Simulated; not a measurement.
# Li$_{3}$Pb: do energies and stresses tell the same story?

All numbers below come from DFT r2SCAN, scalar-relativistic, plane waves, PAW.

Settings: cutoff 500 eV, Γ-centred mesh 12×12×12 on the computed 4-atom cell, Gaussian smearing of 0.10 eV; no spin polarisation.

Relaxed cell: Fm-3m, a = 6.667 Å, b = 6.667 Å, c = 6.667 Å, α = 90.00°, β = 90.00°, γ = 90.00°, 4 atoms in the primitive cell. Whether it is the stable form of this composition wasn't checked.

Energies at zero smearing and pressures from the stress tensor, at volumes with shape and atoms relaxed:
```json
{"V (Å³/atom)": "16.300", "E − E(first) (meV/atom)": "0.00", "P (GPa)": "4.46"}
{"V (Å³/atom)": "16.855", "E − E(first) (meV/atom)": "-12.99", "P (GPa)": "3.09"}
{"V (Å³/atom)": "17.411", "E − E(first) (meV/atom)": "-21.58", "P (GPa)": "1.91"}
{"V (Å³/atom)": "17.967", "E − E(first) (meV/atom)": "-26.37", "P (GPa)": "0.89"}
{"V (Å³/atom)": "18.522", "E − E(first) (meV/atom)": "-27.90", "P (GPa)": "0.02"}
{"V (Å³/atom)": "19.078", "E − E(first) (meV/atom)": "-26.62", "P (GPa)": "-0.74"}
{"V (Å³/atom)": "19.634", "E − E(first) (meV/atom)": "-22.90", "P (GPa)": "-1.39"}
{"V (Å³/atom)": "20.375", "E − E(first) (meV/atom)": "-14.71", "P (GPa)": "-2.12"}
```

**Question.** Check P = −dE/dV between neighbouring volumes, and get the bulk modulus from the pressures alone.

**Answer.** With 1 eV/Å³ = 160.2 GPa:
```json
{"middle V (Å³/atom)": "16.578", "−ΔE/ΔV (GPa)": "3.745", "mean P (GPa)": "3.774"}
{"middle V (Å³/atom)": "17.133", "−ΔE/ΔV (GPa)": "2.476", "mean P (GPa)": "2.498"}
{"middle V (Å³/atom)": "17.689", "−ΔE/ΔV (GPa)": "1.383", "mean P (GPa)": "1.401"}
{"middle V (Å³/atom)": "18.245", "−ΔE/ΔV (GPa)": "0.441", "mean P (GPa)": "0.457"}
{"middle V (Å³/atom)": "18.800", "−ΔE/ΔV (GPa)": "-0.371", "mean P (GPa)": "-0.358"}
{"middle V (Å³/atom)": "19.356", "−ΔE/ΔV (GPa)": "-1.072", "mean P (GPa)": "-1.061"}
{"middle V (Å³/atom)": "20.004", "−ΔE/ΔV (GPa)": "-1.770", "mean P (GPa)": "-1.754"}
```

The two differ by 0.03 GPa at most. The mean of two end pressures misses the average over a step by about ΔV² P″/12, up to 0.02 GPa here; with that taken off 0.01 GPa remains. Around V = 18.522 Å³/atom, the two neighbours give B = −V ΔP/ΔV = 18.522 × 1.63 / 1.111 = 27.1 GPa, against B0 = 27.0 GPa from the Birch–Murnaghan fit of the energies.

Spin–orbit coupling is left out, which can shift energies with elements as heavy as these.

Cost: 9 runs of about 3.2 core-minutes in all, on Arm Neoverse V2 (shared hosts).